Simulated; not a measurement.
**CsICl2: a single-point run**

The task is a single-point run on CsICl2. The structure is shown as the input types it.

Program: an electronic-structure code. Level of theory: density functional or hybrid calculation with the settings of its input, plane waves (as first typed). These are calculated values, not measurements.

1 further run of the same task is left out (it didn't finish).

### Step 1. The structure to begin with

The structure is trigonal, space group R-3m (No. 166). Conventional cell: a = 6.352 Å, b = 6.352 Å, c = 12.458 Å, α = 90.00°, β = 90.00°, γ = 120.00°. Around Cs (site symmetry -3m) lie 8 Cl at 3.67 to 3.70 Å and 6 I at 4.21 Å. I (site symmetry -3m) has 2 Cl at 2.56 Å as nearest neighbours. Cl (site symmetry 3m) has 1 I at 2.56 Å and 4 Cs at 3.67 to 3.70 Å as nearest neighbours.

As a file:

```cif
data_structure
_symmetry_space_group_name_H-M 'R-3m:H'
_symmetry_Int_Tables_number 166
_cell_length_a 6.3519
_cell_length_b 6.3519
_cell_length_c 12.4583
_cell_angle_alpha 90.000
_cell_angle_beta 90.000
_cell_angle_gamma 120.000
_cell_volume 435.31
loop_
_atom_site_label
_atom_site_type_symbol
_atom_site_symmetry_multiplicity
_atom_site_Wyckoff_symbol
_atom_site_fract_x
_atom_site_fract_y
_atom_site_fract_z
_atom_site_occupancy
Cs1 Cs 3 a 0.00000 0.00000 0.00000 1
I1 I 3 b 0.33333 0.66667 0.16667 1
Cl1 Cl 6 c 0.33333 0.66667 0.37216 1
```

### Step 2. Input and run

input.yaml reads:

```yaml
crystal:
  lattice:
    - [3.1759459756, 1.8336332639, 4.1527805323]
    - [-3.1759459756, 1.8336332639, 4.1527805323]
    - [0.0, -3.6672665279, 4.1527805323]
  atoms:
    - { symbol: Cs, position: [0.0, 0.0, 0.0] }
    - { symbol: I, position: [0.5, 0.5, 0.5] }
    - { symbol: Cl, position: [0.7054897629, 0.7054897629, 0.7054897629] }
    - { symbol: Cl, position: [0.2945102371, 0.2945102371, 0.2945102371] }
kpoints:
  mp_grid: { grid: [4, 4, 4] }
hamiltonian:
  xc: r2scan
scf:
  occupations: { method: fixed }
  n_extra_bands: 5
  max_iter: 98
output:
  forces: true
  stress: true
  eigenvalues: true
basis:
  ecutwfc: 40
```

The run is started by

```sh
$ dft run input.yaml --threads 4 --pin off --max-ram 4608MiB --backend cpu --events-out ev --progress --plain --runs-dir out
```

What happens when this is run?

The program finished normally, with warnings (band overlap at count, cutoff below recommended, metallic iterate). Its log warns: «basis.ecutwfc = 40 eV is below the records' recommended 500 eV ...»

The suspect setting: basis.ecutwfc is 40. With so few plane waves the basis is incomplete by a wide margin. The potentials' recommended cutoff is 500 eV.

The test: delete basis.ecutwfc (the default then holds).

Time and hardware: of two timed runs behind this (inputs of 4 atoms), the shorter took 0.91 s of wall time and the longer 4.6 s, on 4 threads of Arm Neoverse N1. For example: r2SCAN single point, 4.6 s. The hosts were shared with other jobs. The program was a development build.
